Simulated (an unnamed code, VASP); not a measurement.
AlP: VASP beside the unnamed code

File INCAR:

```
SYSTEM = AlP
PREC = Accurate
ENCUT = 520
EDIFF = 1E-7
ISMEAR = -1
SIGMA = 0.05
LREAL = .FALSE.
LASPH = .TRUE.
NELM = 60
ALGO = Normal
ISIF = 2
LWAVE = .FALSE.
LCHARG = .FALSE.
GGA = PS
NBANDS = 11
```

Contents of KPOINTS:

```
Automatic mesh
0
G
  8 8 8
  0 0 0
```

Contents of POSCAR:

```
AlP
1.0
    0.0000000000      2.6698619393      2.6698619393
    2.6698619393      0.0000000000      2.6698619393
    2.6698619393      2.6698619393      0.0000000000
P Al
1 1
Direct
    0.7500000000      0.7500000000      0.7500000000
    0.0000000000      0.0000000000      0.0000000000
```

input.yaml

```yaml
crystal:
  lattice:
    - [0.0, 2.6698619393, 2.6698619393]
    - [2.6698619393, 0.0, 2.6698619393]
    - [2.6698619393, 2.6698619393, 0.0]
  atoms:
    - { symbol: P, position: [0.75, 0.75, 0.75] }
    - { symbol: Al, position: [0.0, 0.0, 0.0] }
hamiltonian:
  xc: pbesol
  pseudopotentials: { kind: paw }
kpoints:
  mp_grid: { grid: [8, 8, 8] }
scf:
  occupations: { method: fermi_dirac, width: 0.05 }
output:
  forces: true
  stress: true
  eigenvalues: true
```

Change from the starting cell: volume scaled by 0.94.

Alike in both runs: task single point; functional PBEsol; k mesh 8 × 8 × 8; occupations fermi-dirac, width 0.05 eV; no spin polarisation.

|  | VASP | unnamed code |
| --- | --- | --- |
| version | VASP 6.6.1 | unnamed code |
| potentials or method | VASP PAW PBE potentials, release 64 (P, Al) | unnamed-code PAW |
| plane-wave cutoff (eV) | 520 | 420 |
| valence electrons in the cell | 8 | 8 |

```tsv
	VASP	unnamed code	unnamed code less VASP
gap on the k mesh at the Fermi level (eV)	1.30	1.30	+0.004
least direct gap on the mesh (eV)	3.56	3.56	0.000
pressure (GPa)	7.4	7.3	-0.05
```

With one functional, cell and mesh, what is left measures potentials, basis and numerics.

Caveats: the PAW data sets were made with another functional, which shifts forces and pressure a little (VASP); the PAW data sets come from PBE, with cores solved anew for the run's functional, which leaves a small shift of forces and pressure (unnamed code). A k mesh can miss the band edges.

How long it took:

- unnamed code: 1 s of wall time on 2 threads of an AMD EPYC 7R43 (Zen 3), started by `dft run input.yaml --threads 2 --pin off --max-ram 5632MiB --backend cpu --events-out ev --progress --plain --runs-dir out`.

Each run was timed once on a shared host, so it is rough. A time includes anything else that the run computed. The unnamed code was a development build.
